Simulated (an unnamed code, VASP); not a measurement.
**One calculation of HfS, two programs**

The input POSCAR:

```
HfS
1.0
    3.3813160000     -0.0234570000     -0.0297780000
   -1.7109720000      2.9687030000      0.0233070000
   -0.0301650000      0.0098480000      3.4042410000
Hf S
1 1
Direct
    0.0000000000      0.0000000000      0.0000000000
    0.6666666667      0.3333333333      0.5000000000
```

INCAR.step1

```
SYSTEM = HfS
ALGO = Normal
EDIFF = 1E-5
ENCUT = 520
GGA = PE
ISIF = 2
ISMEAR = 0
LASPH = .True.
LCHARG = .False.
LREAL = .False.
LWAVE = .True.
NBANDS = 15
NELM = 100
PREC = Accurate
SIGMA = 0.1
```

File INCAR.step2:

```
SYSTEM = HfS
AEXX = 0.25
ALGO = Normal
EDIFF = 1E-6
ENCUT = 520
GGA = PS
HFRCUT = -1
ISIF = 2
ISMEAR = 0
ISTART = 1
LASPH = .True.
LCHARG = .False.
LHFCALC = .True.
LREAL = .False.
LWAVE = .False.
NBANDS = 15
NELM = 100
PREC = Accurate
PRECFOCK = Fast
SIGMA = 0.1
```

The input KPOINTS:

```
k-points
0
Gamma
  5 5 4
  0 0 0
```

File input.yaml:

```yaml
crystal:
  lattice:
    - [3.381316, -0.023457, -0.029778]
    - [-1.710972, 2.968703, 0.023307]
    - [-0.030165, 0.009848, 3.404241]
  atoms:
    - { symbol: Hf, position: [0.0, 0.0, 0.0] }
    - { symbol: S, position: [0.6666666667, 0.3333333333, 0.5] }
hamiltonian:
  xc: { exchange: pbesol, correlation: pbesol, exx: { coeff: 0.25 } }
  pseudopotentials: { kind: paw }
kpoints:
  mp_grid: { grid: [5, 5, 4] }
scf:
  occupations: { method: gaussian, width: 0.1 }
output:
  forces: true
  stress: true
  eigenvalues: true
  write_density: true
  write_potential: true
  elf: true
  volumetric_format: npy
```

Change from the starting cell: cell strained at random at fixed volume.

Alike in both runs: task single point; functional PBEsol0; k mesh 5 × 5 × 4; occupations gaussian, width 0.1 eV; no spin polarisation.

|  | VASP | unnamed code |
| --- | --- | --- |
| version | VASP 6.6.1 | unnamed code |
| potentials or method | VASP PAW PBE potentials, release 64 (Hf_pv, S) | unnamed-code PAW |
| plane-wave cutoff (eV) | 520 | 420 |
| valence electrons in the cell | 16 | 32 |

VASP gave:

* gap on the k mesh at the Fermi level (eV): 0.86
* least direct gap on the mesh (eV): 0.86
* pressure (GPa): -5.8
* largest component of the traceless stress (GPa): 2.73
* rms of the force components (eV/Å): 0.035

**Question.** What did the unnamed code give for the same quantities?

**Answer.** gap on the k mesh at the Fermi level (eV): 0.85; least direct gap on the mesh (eV): 0.85; pressure (GPa): -3.5; largest component of the traceless stress (GPa): 2.77; rms of the force components (eV/Å): 0.038.

Atom by atom the forces differ by 0.003 eV/Å (rms over components). The two sets of potentials don't hold the same shells in valence.

Caveats: the k mesh is coarse (spacing up to 0.46 Å⁻¹), so the values aren't converged, least of all with exact exchange; spin-orbit coupling is left out, which moves the levels of the heavy elements; the PAW data sets were made with another functional, which shifts forces and pressure a little (VASP); an odd mesh through Γ misses points on the zone boundary, where band edges often lie (VASP); odd divisions of the mesh miss points on the zone boundary, where band edges often lie, so the gap on the mesh can be too wide (unnamed code); the PAW data sets come from PBE, with cores solved anew for the run's functional, which leaves a small shift of forces and pressure (unnamed code); the thresholds are loose for stress (unnamed code).

How long it took:

- unnamed code: 90 s of wall time on 2 threads of an Intel Xeon at 2.5 GHz (Skylake/Cascade Lake), started by `dft run input.yaml --threads 2 --pin off --max-ram 5632MiB --backend cpu --events-out ev --progress --plain --runs-dir out`.

Each run was timed once on a shared host, so it is rough. A run may also have computed things that aren't shown. The unnamed code was a development build.
